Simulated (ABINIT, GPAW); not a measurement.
This is a calculation of ZnSiP2 for GPAW 26.7.0 (ASE script). The cell is a database's computed one, not the measured one.

Contents of run.py:

```python
from ase import Atoms
from ase.dft.bandgap import bandgap
from ase.io import write
from ase.units import Bohr, GPa
from gpaw import GPAW, PW
from gpaw.elf import elf_from_dft_calculation

atoms = Atoms(['Zn', 'Zn', 'P', 'P', 'P', 'P', 'Si', 'Si'],
              cell=[[-2.6867032364, 2.6867032364, 5.2300306318],
                    [2.6867032364, -2.6867032364, 5.2300306318],
                    [2.6867032364, 2.6867032364, -5.2300306318]],
              scaled_positions=[[0.75, 0.25, 0.5],
                                [0.0, 0.0, 0.0],
                                [0.1423012, 0.625, 0.0173012],
                                [0.6076988, 0.125, 0.9826988],
                                [0.875, 0.8576988, 0.4826988],
                                [0.375, 0.3923012, 0.5173012],
                                [0.25, 0.75, 0.5],
                                [0.5, 0.5, 0.0]],
              pbc=True)

calc = GPAW(mode=PW(600),
            xc='PBE',
            kpts={'size': (7, 7, 7), 'gamma': True},
            occupations={'name': 'fermi-dirac', 'width': 0.05},
            nbands=45,
            convergence={'density': 1e-05, 'energy': 1e-05},
            maxiter=150,
            txt='gpaw.txt')
atoms.calc = calc
energy = atoms.get_potential_energy()
forces = atoms.get_forces()
stress = atoms.get_stress()
calc.write('gs.gpw')
write('result.traj', atoms)
print(f'Energy: {energy:.6f} eV')
print('Forces (eV/A):')
print(forces.round(4))
print('Stress (GPa):', (stress / GPa).round(3))
print('Fermi level:', round(calc.get_fermi_level(), 4), 'eV')
print(f'Gap: {bandgap(calc)[0]:.4f} eV, direct: {bandgap(calc, direct=True)[0]:.4f} eV')

# fields on the real-space grid
write('density.cube', atoms, data=calc.get_pseudo_density() * Bohr**3)
write('potential.cube', atoms, data=calc.get_electrostatic_potential())
write('elf.cube', atoms, data=elf_from_dft_calculation(calc).data)
```

Potentials or basis: GPAW PAW data sets (gpaw-data 1.2.1), pw.

Launch:

```console
$ OMP_NUM_THREADS=1 python run.py
```

Q: Set up the same calculation for ABINIT 10.8.3 (patched build). Potentials or basis there: JTH PAW PBE v2.0, cutoff 599 eV.

A: As run (cutoffs and basis follow the program's own potentials, and thresholds, step limits or extra output files can differ):

Contents of run.abi:

```
pp_dirpath "./"
pseudos "Zn.GGA_PBE-JTH.xml, P.GGA_PBE-JTH.xml, Si.GGA_PBE-JTH.xml"

structure "poscar:POSCAR"
natom 8

ecut 22.0
pawecutdg 44.0

kptopt 1
ngkpt 7 7 7
nshiftk 1
shiftk 0.0 0.0 0.0

ixc 11

nband 32
occopt 3
tsmear 0.05 eV

nstep 100
tolvrs 1.0e-9

iomode 3
prtwf 0
prtden 0
prteig 0
prtebands 0
enunit 1
```

POSCAR

```
ZnSiP2
1.0
   -2.6867032364      2.6867032364      5.2300306318
    2.6867032364     -2.6867032364      5.2300306318
    2.6867032364      2.6867032364     -5.2300306318
Zn P Si
2 4 2
Direct
    0.7500000000      0.2500000000      0.5000000000  Zn
    0.0000000000      0.0000000000      0.0000000000  Zn
    0.1423012000      0.6250000000      0.0173012000  P
    0.6076988000      0.1250000000      0.9826988000  P
    0.8750000000      0.8576988000      0.4826988000  P
    0.3750000000      0.3923012000      0.5173012000  P
    0.2500000000      0.7500000000      0.5000000000  Si
    0.5000000000      0.5000000000      0.0000000000  Si
```

Potentials or basis: JTH PAW PBE v2.0.

The run is started by

```console
$ abinit run.abi > log 2>&1
```

Both were run:

|  | GPAW | ABINIT |
| --- | --- | --- |
| Pressure | 2.5 GPa | 2.1 GPa |

Pressure is positive in compression.

Wall times with 8 atoms in the input: PBE single point in GPAW, 7.1 min on one thread of Arm Neoverse V1. The hosts were shared with other jobs, which can slow a run.
